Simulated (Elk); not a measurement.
# BP under changes of volume

One of the cells (11.682 Å³/atom); the others are scaled copies at fixed shape and fractional positions:

```
P B
1.0
     0.00000    2.26900    2.26900
     2.26900    0.00000    2.26900
     2.26900    2.26900    0.00000
P B
1 1
Direct
  0.75000 0.75000 0.75000
  0.00000 0.00000 0.00000
```

- Program: Elk 11.2.3 (patched build)
- Functional: LDA
- Potentials or basis: APW+lo converged
- rgkmax: 10
- k mesh: 10 × 10 × 10
- Occupations: fermi-dirac, width 0.05 eV
- Spin: no spin polarisation

```tsv
volume (Å³/atom)	energy over the lowest point (meV/atom)	gap on the mesh (eV)
10.981	5.33	1.12
11.214	0.00	1.14
11.448	0.20	1.17
11.682	5.43	1.19
11.915	?	?
12.149	29.08	1.23
12.383	46.70	1.25
```

Q: What does the run at 11.915 Å³/atom give?

A: Energy over the lowest point 15.20 meV/atom; gap on the mesh 1.21 eV.

Worked out: A Birch-Murnaghan fit of order 3 (a polynomial in V^(-2/3)) to the other rows has its minimum at 11.32 Å³/atom with B0 = V·E''(V) = 176 GPa and B' = 3.9. It gives 15.18 meV/atom at 11.915 Å³/atom, against the run's 15.20. A straight line through the other rows of the gap, of slope 1.09 eV per unit of ln V, gives 1.21 eV, against the run's 1.21.

Energies are extrapolated to zero smearing.

Caveats: some core charge leaks from the spheres.

A mesh can miss the band edges.

Time and hardware: 7 timed runs behind this (LDA equation of state; inputs of 2 atoms) took 1.9 to 2.7 min of wall time each (median 2.2 min), on 2 threads of Intel Xeon 6975P-C (Granite Rapids). Launch command: `OMP_NUM_THREADS=2 elk`. The hosts were shared with other jobs.
